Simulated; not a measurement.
# CaMn2As2 (P-3m1): settings compared

Aim: see how the results for CaMn2As2 move with the level of theory and the settings. Levels: PBE, BLYP. Tasks: single point, relaxation of cell and atoms.

Everything below comes from runs of the program. Logs are shortened: lines on timing, memory, paths and dates and some standing lists are left out, and cuts for length are marked.

### Step 1. The structure

It takes space group P-3m1 (No. 164, trigonal). The conventional cell has a = 4.000 Å, b = 4.000 Å, c = 6.996 Å, α = 90.00°, β = 90.00°, γ = 120.00°. As (site symmetry 3m) has 4 Mn at 2.41 to 2.44 Å as nearest neighbours. Mn (site symmetry 3m) has 4 As at 2.41 to 2.44 Å as nearest neighbours. Ca (site symmetry -3m) is surrounded by 6 As at 2.99 Å.

The cell is a database's computed one.

### Step 2. Single point, PBE, collinear spin, ferromagnetic start

Contents of input.yaml:

```yaml
crystal:
  lattice:
    - [4.0003377127, 0.0, 0.0]
    - [-2.0001688564, 3.4643940829, 0.0]
    - [0.0, 0.0, 6.995535]
  atoms:
    - { symbol: As, position: [0.3333333333, 0.6666666667, 0.270901] }
    - { symbol: As, position: [0.6666666667, 0.3333333333, 0.729099] }
    - { symbol: Mn, position: [0.6666666667, 0.3333333333, 0.384131], spin: 4.0 }
    - { symbol: Mn, position: [0.3333333333, 0.6666666667, 0.615869], spin: 4.0 }
    - { symbol: Ca, position: [0.0, 0.0, 0.0] }
hamiltonian:
  xc: pbe
  pseudopotentials: { kind: paw }
magnetization:
  spin_polarized: true
kpoints:
  mp_grid: { grid: [8, 8, 4] }
scf:
  occupations: { method: gaussian, width: 0.011 }
output:
  forces: true
  stress: true
  eigenvalues: true
```

Potentials or basis: built-in PAW.

Launch:

```sh
$ dft run input.yaml --threads 2 --pin off --max-ram 5632MiB --backend cpu --events-out ev --progress --plain --runs-dir out
```

The program printed:

```text
Warning: RAYON_NUM_THREADS=2 ignored (pool sized by the plan → 2); use --threads N
Engine: dft, x86_64-unknown-linux-gnu
Pseudopotentials: kind: paw
Pseudopotential: As, paw, valence charge 15, recommended cutoff 420 eV (normal), As.paw
Pseudopotential: Mn, paw, valence charge 15, recommended cutoff 420 eV (normal), Mn.paw
Pseudopotential: Ca, paw, valence charge 10, recommended cutoff 420 eV (normal), Ca.paw
Functional definition: PBE
  parameter kappa = 0.804
  parameter beta = 0.06672455060314922
  exchange = pbe_x(kappa = kappa, mu = beta*pi^2/3)
  correlation = pbe_c(beta = beta)
Crystal: 5 atoms, lattice volume = 96.949 Å³
Basis set: ecut = 420 eV, 1919 PW (Γ), exchange–correlation on 54×54×96 points (8 copies of the dense FFT grid, shifted against one another)
Bands: 47, of which v1, the nominal top of the filled ones, is band 35 counted from 1 (34 counted from 0)
Symmetry: 12 space group operations
Space group: P-3m1 (ITA 164), of the structure as read, at distance tolerance 4.6e-5 Å
Magnetic group: BNS 164.85 (UNI 1315), of the structure as read, at distance tolerance 4.6e-5 Å
k-points: 35 of 256
Non-local potential: As, projectors of the file, l = 0: 2, l = 1: 2, l = 2: 3, l = 3: 1
Non-local potential: Mn, projectors of the file, l = 0: 3, l = 1: 2, l = 2: 3, l = 3: 1
Non-local potential: Ca, projectors of the file, l = 0: 3, l = 1: 2, l = 2: 2
PAW form: soft (Blöchl's): semilocal exchange-correlation on the pseudo side does not see the compensation charge
PAW one-centre angular grid: As, 590 points (default); XC on 64 Gauss nodes
PAW one-centre angular grid: Mn, 590 points (default); XC on 64 Gauss nodes
PAW one-centre angular grid: Ca, 110 points (default); XC on 64 Gauss nodes
Initial density: superposition of atomic densities (chi_scale 0.1, normalization cell, long waves kept (reshape's long-wave potential 0.10 eV rms))
Starting moments: Σ|m| = 8 μB on 2 of 5 sites
Initial wavefunctions: pseudopotential atomic-orbital guess
Functional: x = pbe(κ = 0.804, μ = 0.2195149727645171), c = pbe(β = 0.06672455060314922)
SCF iter   1: F=—  HF=-19328.862498 eV  |F-HF|=—  |Δ(HF+E_count)|=         —  Δρ=4.23e-2 (↑3.32e-2 ↓4.23e-2)  dr2=6.11e0  dr2_m=6.66e-1  M=6.298 μB ∫|m|=6.923 μB  β_m=0.30  ethr=3.10e-3  ⟨swp⟩=8.1  Hψ=14081  notcnv=0
Mixer restart at iter 1: flushing history
preconditioner: auto → Kerker (q_TF=auto, 2.584 Å⁻¹)  [metal: Δε(μ)=0.007 eV  Ē_g=6.324 eV  σ=0.011 eV  W_gap=0.33  n_scr=34 (ndim 8)  ℏωp=19.2 eV  f_vac=0.000  D(μ)=8.21/eV (n_scr^D=98)]
spin=Collinear: Kerker preconditioning applied to the charge; magnetization (m = ρ↑ − ρ↓) channel mixes plain (no charge-response kernel on spin).
SCF iter   2: F=—  HF=-19328.658490 eV  |F-HF|=—  |Δ(HF+E_count)|=   2.04e-1  Δρ=4.20e-2 (↑3.06e-2 ↓4.20e-2)  dr2=2.61e0  dr2_m=8.92e-1  M=5.759 μB ∫|m|=6.463 μB  β_m=0.54  ethr=3.10e-3  ⟨swp⟩=2.3  Hψ=4426  notcnv=0  defer=298
SCF iter   3: F=—  HF=-19329.109216 eV  |F-HF|=—  |Δ(HF+E_count)|=   4.51e-1  Δρ=1.72e-2 (↑1.16e-2 ↓1.72e-2)  dr2=3.73e-1  dr2_m=1.40e-1  M=5.225 μB ∫|m|=5.927 μB  β_m=0.73  ethr=3.10e-3  ⟨swp⟩=2.7  Hψ=4746  notcnv=0  defer=298
SCF iter   4: F=—  HF=-19329.128728 eV  |F-HF|=—  |Δ(HF+E_count)|=   1.95e-2  Δρ=3.29e-3 (↑3.29e-3 ↓2.77e-3)  dr2=4.69e-2  dr2_m=8.85e-4  M=5.125 μB ∫|m|=5.779 μB  β_m=0.80  ethr=5.33e-4  ⟨swp⟩=3.1  Hψ=5406  notcnv=0  defer=357
SCF iter   5: F=—  HF=-19329.127514 eV  |F-HF|=—  |Δ(HF+E_count)|=         —  Δρ=1.47e-3 (↑1.24e-3 ↓1.47e-3)  dr2=1.07e-2  dr2_m=2.84e-4  M=5.137 μB ∫|m|=5.793 μB  β_m=0.80  ethr=6.70e-5  ⟨swp⟩=2.9  Hψ=5948  notcnv=0  defer=360
Mixer restart at iter 5: flushing history
SCF iter   6: F=—  HF=-19329.126732 eV  |F-HF|=—  |Δ(HF+E_count)|=   7.81e-4  Δρ=1.97e-3 (↑1.97e-3 ↓1.01e-3)  dr2=7.61e-3  dr2_m=3.02e-4  M=5.134 μB ∫|m|=5.783 μB  β_m=0.76  ethr=1.53e-5  ⟨swp⟩=3.0  Hψ=5869  notcnv=0  defer=360
SCF iter   7: F=—  HF=-19329.127268 eV  |F-HF|=—  |Δ(HF+E_count)|=   5.36e-4  Δρ=7.85e-4 (↑7.85e-4 ↓5.14e-4)  dr2=2.25e-3  dr2_m=6.92e-5  M=5.145 μB ∫|m|=5.796 μB  β_m=0.77  ethr=1.09e-5  ⟨swp⟩=3.0  Hψ=6470  notcnv=0  defer=360
SCF iter   8: F=—  HF=-19329.127252 eV  |F-HF|=—  |Δ(HF+E_count)|=   1.62e-5  Δρ=4.50e-4 (↑4.50e-4 ↓3.12e-4)  dr2=7.90e-4  dr2_m=1.99e-5  M=5.141 μB ∫|m|=5.790 μB  β_m=0.73  ethr=3.21e-6  ⟨swp⟩=2.1  Hψ=4382  notcnv=0  defer=360
SCF iter   9: F=—  HF=-19329.127205 eV  |F-HF|=—  |Δ(HF+E_count)|=   4.68e-5  Δρ=3.06e-4 (↑3.06e-4 ↓1.47e-4)  dr2=2.22e-4  dr2_m=8.99e-6  M=5.146 μB ∫|m|=5.795 μB  β_m=0.80  ethr=1.13e-6  ⟨swp⟩=2.0  Hψ=5591  notcnv=0  defer=360
SCF iter  10: F=—  HF=-19329.127230 eV  |F-HF|=—  |Δ(HF+E_count)|=   2.45e-5  Δρ=9.44e-5 (↑8.60e-5 ↓9.44e-5)  dr2=4.34e-5  dr2_m=7.38e-8  M=5.144 μB ∫|m|=5.794 μB  β_m=0.90  ethr=3.17e-7  ⟨swp⟩=2.0  Hψ=4411  notcnv=0  defer=360
SCF iter  11: F=—  HF=-19329.127222 eV  |F-HF|=—  |Δ(HF+E_count)|=   8.15e-6  Δρ=2.16e-5 (↑2.16e-5 ↓1.19e-5)  dr2=2.36e-6  dr2_m=7.85e-8  M=5.142 μB ∫|m|=5.792 μB  β_m=0.95  ethr=6.20e-8  ⟨swp⟩=2.0  Hψ=4048  notcnv=0  defer=360
SCF iter  12: F=—  HF=-19329.127222 eV  |F-HF|=—  |Δ(HF+E_count)|=   9.05e-8  Δρ=1.70e-5 (↑1.70e-5 ↓8.80e-6)  dr2=1.13e-6  dr2_m=1.79e-8  M=5.142 μB ∫|m|=5.792 μB  β_m=0.97  ethr=3.38e-9  ⟨swp⟩=2.0  Hψ=3811  notcnv=0  defer=360
SCF iter  13: F=—  HF=-19329.127222 eV  |F-HF|=—  |Δ(HF+E_count)|=   7.30e-8  Δρ=2.35e-6 (↑2.35e-6 ↓1.78e-6)  dr2=1.90e-8  dr2_m=4.60e-10  M=5.142 μB ∫|m|=5.792 μB  β_m=0.99  ethr=1.61e-9  ⟨swp⟩=2.0  Hψ=3723  notcnv=0  defer=360
SCF iter  14: F=-19329.127222 eV  HF=-19329.127222 eV  |F-HF|=4.84e-10  |Δ(HF+E_count)|=   4.03e-9  Δρ=5.96e-7 (↑4.41e-7 ↓5.96e-7)  dr2=1.01e-9  dr2_m=2.81e-11  M=5.143 μB ∫|m|=5.792 μB  ethr=2.71e-11  ⟨swp⟩=8.6  Hψ=13025  notcnv=0
SCF 1 converged in 14 iterations: F = -19329.127222 eV  dr2 = 1.01e-9
WARN: an SCF from antiferromagnetic starting moments (0.00, 0.00, -4.00, 4.00, 0.00 Bohr magnetons, atom by atom) was not made, by what the run has read of turns of its moments that order reads lower: the deck asks for what bars it, or types moments that do (magnetization.spin_polarized, in the input reference, names some of the keys), or the run goes by scf.lower_state_search: light, the default, which as a rule tries one only behind a close that has lost an order of both signs, or on which an open d or half-filled 4f shell of a PAW file has lost a moment that was set nearer to Hund's than to what is left; or, under a Hubbard U, one that names an f shell that the input leaves bare beside given moments, or a larger moment for a shell of low spin that is given one. standard, with a start from the atoms, tries one behind each close (in a relaxation, ahead of its steps or at their end). To set out from that order, type those moments (crystal.atoms[].spin; where shells were raised to Hund's moment, beside crystal.symmetry.detect: false) under scf.lower_state_search: light. The bands of the close that named these starting moments, or of the one ahead of a search that led to it (under cold or Methfessel-Paxton smearing those of the Gaussian ahead of it) read a cost of -173.09 meV for the turn to them, carried on from a small turn (-173.09 by the pairs of d shells alone)
SCF converged after 14 iterations
Magnetization: 5.1425 μB (37.5713 up, 32.4287 down)
Absolute magnetization: 5.7881 μB (∫|ρ↑−ρ↓|, with the PAW one-centre terms)
Spin contamination: 0.2064 ħ² per cell (⟨S²⟩ above its minimum at these occupations)
Per-site moments (μB) at R_I (Å): [(-0.09111946109802153, 0.9954597336255), (-0.09111946109802231, 0.9954597336255), (2.495741002147429, 0.9954597336255), (2.495741002147428, 0.9954597336255), (-0.009039370287024243, 1.2323763316485457)]
Free energy (F): -19329.127222 eV
Harris-Foulkes:  -19329.127222 eV  (|F-HF|=4.84e-10)
Internal energy: -19329.126945 eV  (E = F + TS)
E sigma→0 (E₀):  -19329.127083 eV
Entropy (-TS):   -0.000276 eV (-0.055 meV/atom)
Fermi energy:    11.265597 eV
--- Per-component energies (eV) ---
  E_band       = -1116.911460
  E_kinetic    = 1097.926534
  E_local      = -9458.690051  (includes V_loc(G=0)·N_el)
  E_nonlocal   = -787.148727
  E_hartree    = 4430.398730
  E_xc         = -523.721115
  E_vxc        = -621.801926  (∫ρ·V_xc dr)
  E_paw        = -7135.002387  (= ΣΔE_a)
  E_vpaw       = -207.994823  (= ΣTr[D̂ρ^β])
  E_aug_tail   = -0.000008  (compensation charges beyond the density's cutoff)
  E_ewald      = -6952.889922
  E_smearing   = -0.000276  (= −TS)
  E_closure    = 0.000000  (closes the sum)
  Σ components = -19329.127222   (vs F -19329.127222, Δ=0.00e0)
--- Forces (eV/Å), atoms counted from 1 ---
  atom   1  As    -0.00000000     0.00000000     0.05297005
  atom   2  As     0.00000000    -0.00000000    -0.05297005
  atom   3  Mn     0.00000000    -0.00000000     0.05098885
  atom   4  Mn    -0.00000000     0.00000000    -0.05098885
  atom   5  Ca    -0.00000000    -0.00000000    -0.00000000
  max |Σ_I F_I| component: 1.27e-17 eV/Å
--- Stress (GPa, compression-positive) ---
       -0.855644      -0.000000       0.000000
       -0.000000      -0.855644      -0.000000
        0.000000      -0.000000      -0.538840
  P = ⅓ Tr σ = -0.7500 GPa (-7.500 kbar)
--- Band table (eV; the first three rows and the last of 70) ---
  k-point 0 ↑: bands = ["-69.0445", "-69.0295", "-37.8844", "-37.8844", "-37.8403", "-37.8403", "-37.7001", "-37.6585", "-29.5958", "-24.0343", "-24.0328", "-24.0314", "-24.0314", "-24.0312", "-24.0312", "-24.0158", "-24.0158", "-24.0154", "-24.0154", "-10.6694", "-10.6035", "-10.6035", "-0.8433", "0.2341", "6.1924", "7.5965", "7.5965", "7.6158", "7.8662", "7.8662", "9.2968", "9.2968", "9.8098", "10.2291", "10.2291", "12.1223", "12.1223", "13.1482", "13.1809", "13.5315", "13.5315", "14.0961", "14.5908", "14.5908", "15.0004", "15.4236", "15.4236"]
  k-point 1 ↑: bands = ["-69.0445", "-69.0295", "-37.8844", "-37.8844", "-37.8403", "-37.8403", "-37.7001", "-37.6585", "-29.5958", "-24.0343", "-24.0327", "-24.0314", "-24.0314", "-24.0312", "-24.0312", "-24.0157", "-24.0157", "-24.0154", "-24.0154", "-10.6697", "-10.6035", "-10.6035", "-0.7374", "0.0823", "6.3643", "7.5500", "7.5500", "7.5996", "7.9113", "7.9113", "9.3370", "9.3370", "9.7974", "10.1983", "10.1983", "11.9363", "12.2087", "12.2087", "13.1888", "13.1888", "14.1328", "14.6612", "14.6612", "14.7995", "14.8650", "15.8374", "15.8374"]
  k-point 2 ↑: bands = ["-69.0445", "-69.0295", "-37.8844", "-37.8844", "-37.8403", "-37.8403", "-37.7001", "-37.6585", "-29.5958", "-24.0344", "-24.0327", "-24.0313", "-24.0313", "-24.0313", "-24.0313", "-24.0157", "-24.0157", "-24.0155", "-24.0155", "-10.6700", "-10.6035", "-10.6035", "-0.5724", "-0.1270", "6.5566", "7.5133", "7.5133", "7.5668", "7.9468", "7.9468", "9.3793", "9.3793", "9.7853", "10.1662", "10.1662", "11.4541", "12.3580", "12.3580", "12.8522", "12.8522", "14.2841", "14.6214", "14.6733", "14.6733", "15.9701", "16.4405", "16.4405"]
  k-point 34 ↓: bands = ["-66.2416", "-66.2393", "-35.1763", "-35.1705", "-35.0436", "-35.0083", "-34.9991", "-34.9770", "-29.5934", "-24.0529", "-24.0527", "-24.0519", "-24.0516", "-24.0464", "-24.0462", "-24.0381", "-24.0378", "-24.0378", "-24.0376", "-10.6963", "-10.6649", "-10.6555", "0.3901", "0.5193", "6.7700", "6.8723", "7.7519", "7.8350", "8.8263", "8.8400", "10.5297", "11.0407", "11.2077", "11.2619", "12.1333", "12.4730", "12.5698", "12.9804", "13.2059", "13.6826", "14.7088", "15.1527", "15.6560", "16.3308", "16.9533", "17.1010", "17.3883"]
```

Wall time 6.5 s (2 threads of Intel Xeon 6975P-C (Granite Rapids), shared host); peak memory 0.62 GiB.

What came out:

* Free energy: -19329.1272 eV
* Pressure: -0.8 GPa
* Largest force: 0.053 eV/Å
* Band gap on the k mesh: none (metal or under the smearing width)
* Net moment: 5.14 μB per cell
* Absolute moment: 5.79 μB per cell
* Site moments: As -0.09; Mn +2.50; Ca -0.01 μB

Forces on the atoms (eV/Å):
```
As   0.000  0.000  0.053
As   0.000  0.000 -0.053
Mn   0.000  0.000  0.051
Mn   0.000  0.000 -0.051
Ca   0.000  0.000  0.000
```

Caveat: the magnetic or orbital state may not be the lowest; only a ferromagnetic start was run, and an antiferromagnetic order may lie lower in energy.

### Step 3. Relaxation of cell and atoms, BLYP, collinear spin, ferromagnetic start

input.yaml: that of step 2 with these lines changed.

```diff
@@ -12,3 +12,3 @@
 hamiltonian:
-  xc: pbe
+  xc: blyp
   pseudopotentials: { kind: paw }
@@ -19,3 +19,3 @@
 scf:
-  occupations: { method: gaussian, width: 0.011 }
+  occupations: { method: fermi_dirac, width: 0.05 }
 output:
@@ -23,2 +23,9 @@
   stress: true
-  eigenvalues: true
+  write_density: true
+  write_potential: true
+  elf: true
+  volumetric_format: npy
+relax:
+  f_tol: 0.01
+  max_steps: 40
+  cell: { stress_tol: 0.05 }
```

Potentials or basis: built-in PAW.

Launch:

```sh
$ dft run input.yaml --threads 2 --pin off --max-ram 5632MiB --backend cpu --events-out ev --progress --plain --runs-dir out
```

Wall time 18 s (2 threads of AMD EPYC 9R45 (Zen 5), shared host); peak memory 0.64 GiB.

The run converged. Its results:

- Free energy: -19370.9188 eV
- Relaxed volume: 20.39 Å³/atom
- Relaxed cell: a = 4.073 Å, b = 4.073 Å, c = 7.097 Å, α = 90.00°, β = 90.00°, γ = 120.00°
- Space group after relaxing (to 0.05 Å): P-3m1 (No. 164)
- Energy gained by relaxing: 9.5 meV/atom
- Ionic steps: 5
- Pressure after relaxing: 0.0 GPa
- Band gap on the k mesh: none (metal or under the smearing width)
- Net moment: 5.52 μB per cell
- Absolute moment: 6.08 μB per cell
- Site moments: As -0.09; Mn +2.64; Ca +0.01 μB

Forces in eV/Å, atoms in the order of the input:
```
As   0.000  0.000 -0.002
As   0.000  0.000  0.002
Mn   0.000  0.000  0.001
Mn   0.000  0.000 -0.001
Ca   0.000  0.000  0.000
```

Step by step:
| step | energy change (eV) | largest force (eV/Å) | volume (Å³) |
| --- | --- | --- | --- |
| 1 | 0.0000 | 0.1511 | 96.95 |
| 2 | -0.0367 | 0.2575 | 101.04 |
| 3 | -0.0463 | 0.0091 | 101.77 |
| 4 | -0.0464 | 0.0020 | 101.97 |
| 5 | -0.0474 | 0.0020 | 101.97 |

Final structure:
```
CELL_PARAMETERS angstrom
4.07308 0.00000 0.00000
-2.03654 3.52739 0.00000
0.00000 0.00000 7.09702
ATOMIC_POSITIONS crystal
As 0.33333 0.66667 0.27035
As 0.66667 0.33333 0.72965
Mn 0.66667 0.33333 0.38405
Mn 0.33333 0.66667 0.61595
Ca 0.00000 0.00000 0.00000
```

Levels at points of the mesh, in eV from the Fermi level:
Spin up:
```csv
k point,band 36,band 37,band 38,band 39,band 40,band 41
"(0.00, 0.00, 0.00)",0.66,0.66,1.67,1.79,1.98,1.98
"(0.00, 0.00, -0.50)",0.12,0.89,0.89,1.34,1.34,2.76
"(0.00, -0.50, 0.00)",-1.11,-0.96,-0.81,-0.43,0.85,2.51
"(0.00, -0.50, -0.50)",-1.11,-1.08,-0.80,0.47,1.18,2.02
```
Spin down:
| k point | band 28 | band 29 | band 30 | band 31 | band 32 | band 33 | band 34 | band 35 | band 36 | band 37 |
| --- | --- | --- | --- | --- | --- | --- | --- | --- | --- | --- |
| (0.00, 0.00, 0.00) | -2.38 | -2.34 | -2.34 | -0.27 | -0.27 | 1.06 | 1.06 | 1.10 | 1.97 | 2.14 |
| (0.00, 0.00, -0.50) | -2.58 | -2.13 | -2.13 | -0.11 | -0.11 | 0.88 | 0.88 | 1.12 | 1.45 | 1.77 |
| (0.00, -0.50, 0.00) | -2.88 | -2.45 | -2.12 | -0.52 | -0.38 | 0.04 | 0.73 | 0.74 | 1.01 | 1.23 |
| (0.00, -0.50, -0.50) | -2.57 | -2.31 | -2.27 | -0.42 | -0.38 | 0.04 | 0.36 | 0.93 | 1.08 | 1.31 |

Caveat: the magnetic or orbital state may not be the lowest; the plane-wave basis is chosen anew once the cell has moved, so the energies of steps on either side of that aren't comparable; only a ferromagnetic start was run, and an antiferromagnetic order may lie lower in energy; the PAW data sets come from PBE, with cores solved anew for the run's functional, which leaves a small shift of forces and pressure.

### Step 4. Single point, PBE, collinear spin, ferromagnetic start

input.yaml: that of step 3 with these lines changed.

```diff
@@ -12,3 +12,3 @@
 hamiltonian:
-  xc: blyp
+  xc: pbe
   pseudopotentials: { kind: paw }
@@ -19,3 +19,3 @@
 scf:
-  occupations: { method: fermi_dirac, width: 0.05 }
+  occupations: { method: gaussian, width: 0.012 }
 output:
@@ -23,9 +23,2 @@
   stress: true
-  write_density: true
-  write_potential: true
-  elf: true
-  volumetric_format: npy
-relax:
-  f_tol: 0.01
-  max_steps: 40
-  cell: { stress_tol: 0.05 }
+  eigenvalues: true
```

Launch:

```sh
$ dft run input.yaml --threads 2 --pin off --max-ram 5632MiB --backend cpu --events-out ev --progress --plain --runs-dir out
```

It took 4.5 s on 2 threads of AMD EPYC 9R45 (Zen 5), shared host; peak memory 0.63 GiB.

The run converged. Its results:

```yaml
Free_energy: -19329.1272 eV
Pressure: -0.7 GPa
Largest_force: 0.053 eV/Å
Band_gap_on_the_k_mesh: none (metal or under the smearing width)
Net_moment: 5.14 μB per cell
Absolute_moment: 5.79 μB per cell
Site_moments: As -0.09; Mn +2.50; Ca -0.01 μB
```

Forces on the atoms (eV/Å):
```
As   0.000  0.000  0.053
As   0.000  0.000 -0.053
Mn   0.000  0.000  0.050
Mn   0.000  0.000 -0.050
Ca   0.000  0.000  0.000
```

Stress tensor (GPa, compression positive):
```
-0.85  0.00  0.00
 0.00 -0.85  0.00
 0.00  0.00 -0.54
```

Levels at points of the mesh, in eV from the Fermi level:
Spin up:
```
             k point  band 35  band 36  band 37  band 38  band 39  band 40  band 41  band 42
  (0.00, 0.00, 0.00)    -1.04     0.86     0.86     1.88     1.92     2.27     2.27     2.83
 (0.00, 0.00, -0.50)    -1.10     0.19     1.09     1.09     1.59     1.59     3.02     3.36
 (0.00, -0.50, 0.00)    -1.22    -1.08    -0.96    -0.83    -0.29     1.06     2.71     4.17
(0.00, -0.50, -0.50)    -1.18    -1.10    -1.08    -0.73     0.59     1.40     2.11     3.53
```
Spin down:
```tsv
k point	band 30	band 31	band 32	band 33	band 34	band 35
(0.00, 0.00, 0.00)	-2.43	-0.32	-0.32	1.09	1.10	1.10
(0.00, 0.00, -0.50)	-2.22	-0.14	-0.14	0.90	0.90	1.12
(0.00, -0.50, 0.00)	-2.17	-0.70	-0.47	0.00	0.71	0.71
(0.00, -0.50, -0.50)	-2.33	-0.51	-0.51	-0.07	0.33	0.95
```

Caveat: the magnetic or orbital state may not be the lowest; only a ferromagnetic start was run, and an antiferromagnetic order may lie lower in energy.
